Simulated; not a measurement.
Crystal: NbAs2.

```
Nb As
1.0
     4.67850   -1.69115    0.00000
     4.67850    1.69115    0.00000
    -3.83223    0.00000    6.78449
Nb As
2 4
Direct
  0.14993 0.14901 0.68689
  0.84721 0.84652 0.30416
  0.40703 0.39506 0.60307
  0.61337 0.57495 0.38917
  0.78414 0.92178 0.97475
  0.06668 0.21606 0.03049
```

The cell isn't the ideal one: atoms moved at random, drawn with an rms of 0.05 Å.

Below is the output of the program for this cell. Logs are shortened: lines on timing, memory, paths and dates and some standing lists are left out, and cuts for length are marked.

```text
Warning: RAYON_NUM_THREADS=2 ignored (pool sized by the plan → 2); use --threads N
Engine: dft, x86_64-unknown-linux-gnu
Pseudopotentials: kind: paw
Pseudopotential: Nb, paw, valence charge 13, recommended cutoff 420 eV (normal), Nb.paw
Pseudopotential: As, paw, valence charge 15, recommended cutoff 420 eV (normal), As.paw
Functional definition: PBE
  parameter kappa = 0.804
  parameter beta = 0.06672455060314922
  exchange = pbe_x(kappa = kappa, mu = beta*pi^2/3)
  correlation = pbe_c(beta = beta)
Crystal: 6 atoms, lattice volume = 107.358 Å³
Basis set: ecut = 420 eV, 2119 PW (Γ), exchange–correlation on 72×72×108 points (8 copies of the dense FFT grid, shifted against one another)
Bands: 52, of which v1, the nominal top of the filled ones, is band 43 counted from 1 (42 counted from 0)
Symmetry: 1 space group operations
Space group: P1 (ITA 1), of the structure as read, at distance tolerance 4.8e-5 Å
k-points: 163 of 324 (time reversal used)
Non-local potential: Nb, projectors of the file, l = 0: 3, l = 1: 2, l = 2: 2, l = 3: 1
[... 23 lines left out ...]
Entropy (-TS):   -0.005954 eV (-0.992 meV/atom)
Fermi energy:    14.835322 eV
--- Per-component energies (eV) ---
  E_band       = -889.202492
  E_kinetic    = 1208.580972
  E_local      = -7386.740375  (includes V_loc(G=0)·N_el)
  E_nonlocal   = -2442.164102
  E_hartree    = 3884.482426
  E_xc         = -672.264961
  E_vxc        = -749.058244  (∫ρ·V_xc dr)
  E_paw        = -13488.900585  (= ΣΔE_a)
  E_vpaw       = 711.218112  (= ΣTr[D̂ρ^β])
  E_aug_tail   = 0.000045  (compensation charges beyond the density's cutoff)
  E_ewald      = -9634.924789
  E_smearing   = -0.005954  (= −TS)
  E_closure    = 0.000000  (closes the sum)
  Σ components = -28531.937322   (vs F -28531.937322, Δ=0.00e0)
--- Forces (eV/Å), atoms counted from 1 ---
  atom   1  Nb     0.24262794     0.60799604     0.81415861
  atom   2  Nb    -0.67886664     0.84377761     0.22404961
  atom   3  As    -0.04956216     0.17328202     0.14246819
  atom   4  As     0.30969557     0.59149922    -0.04607940
  atom   5  As     0.55705986    -0.92490916    -0.38642650
  atom   6  As    -0.38093736    -1.29164949    -0.74820184
  max |Σ_I F_I| component: 3.13e-5 eV/Å
--- Stress (GPa, compression-positive) ---
        4.178896       0.976917       0.993958
        0.976917       4.553589       0.253583
        0.993957       0.253584       7.677968
  P = ⅓ Tr σ = 5.4702 GPa (54.702 kbar)
--- Band table (eV; the first three rows and the last of 163) ---
  k-point 0: bands = ["-40.1587", "-40.0871", "-20.9265", "-20.8973", "-20.8718", "-20.8661", "-20.8300", "-20.7941", "-20.7912", "-20.7808", "-20.7795", "-20.7507", "-20.5736", "-20.5660", "-20.5454", "-20.5358", "-20.5352", "-20.5315", "-20.5280", "-20.5100", "-20.5013", "-20.4912", "-16.4670", "-16.2996", "-16.2433", "-16.1726", "-16.1167", "-16.0432", "0.9155", "2.8299", "4.6009", "6.2121", "8.8220", "9.6124", "10.1423", "12.1434", "12.6721", "12.7728", "12.9449", "13.0970", "13.6225", "13.9387", "14.4800", "15.5668", "16.0063", "16.8276", "17.4261", "17.7416", "18.5257", "18.5639", "19.2855", "19.5521"]
  k-point 1: bands = ["-40.1586", "-40.0872", "-20.9265", "-20.8973", "-20.8718", "-20.8661", "-20.8300", "-20.7941", "-20.7912", "-20.7808", "-20.7795", "-20.7507", "-20.5736", "-20.5660", "-20.5454", "-20.5358", "-20.5352", "-20.5315", "-20.5280", "-20.5100", "-20.5013", "-20.4912", "-16.4586", "-16.3034", "-16.2418", "-16.1734", "-16.1162", "-16.0494", "1.0788", "2.4638", "4.7572", "6.2148", "9.0352", "9.8694", "10.1398", "12.0983", "12.2472", "12.5902", "13.0085", "13.1254", "13.5929", "13.9606", "14.2860", "15.7363", "16.2759", "16.4434", "17.4007", "17.4924", "18.5018", "18.6068", "19.3626", "19.5394"]
  k-point 2: bands = ["-40.1585", "-40.0873", "-20.9265", "-20.8973", "-20.8718", "-20.8662", "-20.8301", "-20.7942", "-20.7912", "-20.7808", "-20.7795", "-20.7507", "-20.5736", "-20.5660", "-20.5454", "-20.5358", "-20.5352", "-20.5315", "-20.5280", "-20.5100", "-20.5013", "-20.4913", "-16.4496", "-16.3077", "-16.2403", "-16.1742", "-16.1158", "-16.0557", "1.3500", "2.0302", "4.8691", "6.2149", "9.4257", "9.7780", "10.5514", "11.3347", "12.4868", "12.5757", "12.8714", "12.9759", "13.3800", "14.0112", "14.6182", "15.1853", "16.7179", "16.8723", "16.9278", "17.2622", "18.4421", "18.4952", "19.1671", "19.6428"]
  k-point 162: bands = ["-40.1441", "-40.0731", "-20.9317", "-20.9077", "-20.8692", "-20.8474", "-20.8247", "-20.8024", "-20.7942", "-20.7828", "-20.7688", "-20.7524", "-20.5759", "-20.5597", "-20.5469", "-20.5439", "-20.5337", "-20.5275", "-20.5219", "-20.5120", "-20.5023", "-20.4889", "-16.4209", "-16.3897", "-16.3203", "-16.2838", "-16.2102", "-16.0241", "3.1980", "3.9299", "4.5248", "4.8844", "8.9398", "9.5457", "10.0408", "10.8511", "11.1432", "11.8242", "12.4025", "12.7742", "13.1226", "13.3926", "14.1368", "15.2571", "16.3663", "16.6043", "16.9516", "17.4870", "18.2596", "18.4528", "18.8435", "19.2263"]
```

Question: What input gives this log?

Answer: Single point with PBE, no spin polarisation. The files as run (others can give the same):

input.yaml
```yaml
crystal:
  lattice:
    - [4.6785, -1.69115, 0.0]
    - [4.6785, 1.69115, 0.0]
    - [-3.832228848, 0.0, 6.7844886363]
  atoms:
    - { symbol: Nb, position: [0.14993, 0.149011, 0.686892] }
    - { symbol: Nb, position: [0.847208, 0.846515, 0.30416] }
    - { symbol: As, position: [0.407026, 0.395058, 0.603072] }
    - { symbol: As, position: [0.613368, 0.574945, 0.389175] }
    - { symbol: As, position: [0.784141, 0.92178, 0.974749] }
    - { symbol: As, position: [0.066683, 0.21606, 0.030492] }
hamiltonian:
  xc: pbe
  pseudopotentials: { kind: paw }
kpoints:
  mp_grid: { grid: [9, 9, 4] }
scf:
  occupations: { method: fermi_dirac, width: 0.05 }
output:
  forces: true
  stress: true
  eigenvalues: true
```

Potentials or basis: built-in PAW.
Command:
```console
$ dft run input.yaml --threads 2 --pin off --max-ram 5120MiB --backend cpu --events-out ev --progress --plain --runs-dir out
```

The PBE single point behind this (6 atoms in its input) needed 23 s of wall time on 2 threads of Intel Xeon Platinum 8581C (Emerald Rapids), with a peak memory of 0.91 GiB. The host was shared, and the program was a development build.
